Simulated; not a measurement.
**TlCl at 22 GPa: from Born charge to LO–TO splitting and polaron coupling**

Level of theory: DFT PBE+D3(BJ), scalar-relativistic, plane waves, PAW. Plane waves to 420 eV; Γ-centred k mesh 8×8×8; fixed occupations. No spin polarisation. Phonons by linear response, acoustic sum rule imposed.

The cell, relaxed at 22 GPa:
```
Tl Cl
1.0
     0.00000    2.81284    2.81284
     2.81284    0.00000    2.81284
     2.81284    2.81284    0.00000
Tl Cl
1 1
Direct
  0.00000 0.00000 0.00000
  0.50000 0.50000 0.50000
```

Spin–orbit coupling is left out, which matters for heavy elements. Other phases may be more stable at this pressure. The run warned that the force constants aren't converged on this k mesh, so the frequencies and all that is formed from them are rough. The bands were filled as in an insulator; under compression the gap may have closed between mesh points.

Linear response gives ν_TO = 187.6 cm⁻¹, Born charges ±2.118 e (positive on Tl) and ε∞ = 11.459. The primitive cell holds 44.511 Å³, and the masses are 204.380 and 35.450 amu.

Question: Find ν_LO and the static dielectric constant.

Answer: The long-wave field adds a restoring force: ω_LO² − ω_TO² = Z*²e²/(ε_vac ε∞ μV). In these units ν_LO² − ν_TO² = 4.92064×10⁷ Z*²/(μ V ε∞) cm⁻², with μ = m₁m₂/(m₁ + m₂) = 30.210 amu: 14319 cm⁻². So ν_LO = √(187.6² + 14319) = 222.5 cm⁻¹, and the run gives 222.5. Lyddane–Sachs–Teller then gives ε0 = ε∞ (ν_LO/ν_TO)² = 16.12, against 16.12 in the run (it forms both from the same three quantities, so the match checks the arithmetic only). Between ν_TO and ν_LO the dielectric function is negative and an undamped crystal reflects fully: a reststrahlen band from 44.9 to 53.3 μm.

Question: What do the Clausius–Mossotti polarisability and the Szigeti charge come to?

Answer: With the Lorentz local field, α = (3V/4π)(ε∞ − 1)/(ε∞ + 2) = 8.26 Å³ for the pair, and e_S = 3Z*/(ε∞ + 2) = 0.47 e. The Born charge includes the electrons' response to the dipole's own local field, and e_S takes that enhancement out. The Lorentz field assumes point-like polarisable ions, a poor picture once ε∞ is this large, since the electron clouds then overlap or are shared, so both numbers are formal here.

Question: How strongly does a slow electron couple to the LO mode?

Answer: For one isotropic parabolic band, Fröhlich's constant is α_F = (1/ε∞ − 1/ε0) √(m* Ry/ħω_LO), with Ry = 13.606 eV, ħω_LO = 27.6 meV and m* in free-electron masses: α_F = 0.0252 × 22.21 × √m* = 0.56 √m*. The band mass isn't part of this run; for m* = 0.1, 0.3 and 1 it gives 0.18, 0.31, 0.56. In weak coupling the polaron lies α_F ħω_LO below the band edge (8 meV at m* = 0.3) with a mass m*(1 + α_F/6); past α_F of about 5 or 6 that expansion fails. A semilocal functional's ε∞ tends to be too large, which taken alone lowers α_F.

This rock-salt form isn't the usual stable structure of the compound at low pressure.

Timing: the PBE+D3(BJ) phonon run behind this took 26 s on one thread (processor not recorded). The program was a development build.
